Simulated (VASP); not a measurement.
Crystal: NbSb2.

```
CELL_PARAMETERS angstrom
5.11950 -1.81595 0.00000
5.11950 1.81595 0.00000
-4.17531 0.00000 7.21149
ATOMIC_POSITIONS crystal
Sb 0.40400 0.40400 0.60700
Sb 0.59600 0.59600 0.39300
Sb 0.85800 0.85800 0.97300
Sb 0.14200 0.14200 0.02700
Nb 0.15700 0.15700 0.69600
Nb 0.84300 0.84300 0.30400
```

| Quantity | Value |
| --- | --- |
| Program | VASP 6.6.1 |
| Task | single point |
| Functional | PBE |
| Potentials or basis | VASP PAW PBE potentials, release 64 (Sb, Nb_sv) |
| Cutoff | 520 eV |
| k mesh | 8 × 8 × 4 |
| Occupations | fermi-dirac, width 0.05 eV |
| Spin | no spin polarisation |

On this cell: pressure 3.6 GPa; largest force 0.732 eV/Å; band gap on the k mesh none (metal or under the smearing width).

The same run follows on a disturbed copy (atoms moved at random, drawn with an rms of 0.05 Å):

```xyz
6
Lattice="5.1195 -1.8159 0.0000 5.1195 1.8159 0.0000 -4.1753 0.0000 7.2115" Properties=species:S:1:pos:R:3 pbc="T T T"
Sb    1.6086   -0.0043    4.3551
Sb    4.4489    0.0374    2.8153
Sb    4.6956   -0.0181    7.0211
Sb    1.3310    0.0067    0.1596
Nb   -1.2967    0.0427    5.0425
Nb    7.3916   -0.0225    2.1842
```

**Question.** What changes?

**Answer.** The energy (extrapolated to zero smearing) moves by +12.4 meV/atom; pressure 4.0 GPa; largest force 1.226 eV/Å; band gap on the k mesh none (metal or under the smearing width).

Forces on the atoms (eV/Å):
```
Sb  -0.088  0.083  0.384
Sb   0.324 -0.202 -0.105
Sb  -0.150  0.272 -0.500
Sb   0.398 -0.094  0.876
Nb  -0.135 -0.490 -1.116
Nb  -0.349  0.431  0.459
```

Stress tensor (GPa, compression positive):
```
 5.42  0.06 -1.25
 0.06  2.21  0.26
-1.25  0.26  4.46
```

Of two timed runs behind this (PBE single point; inputs of 6 atoms), the shorter took 5.6 min of wall time and the longer 10 min, on one MPI rank of AMD EPYC 9R14 (Zen 4). Launch command: `mpirun -np 1 vasp_std > vasp.out`. The hosts were shared, so the times are rough.
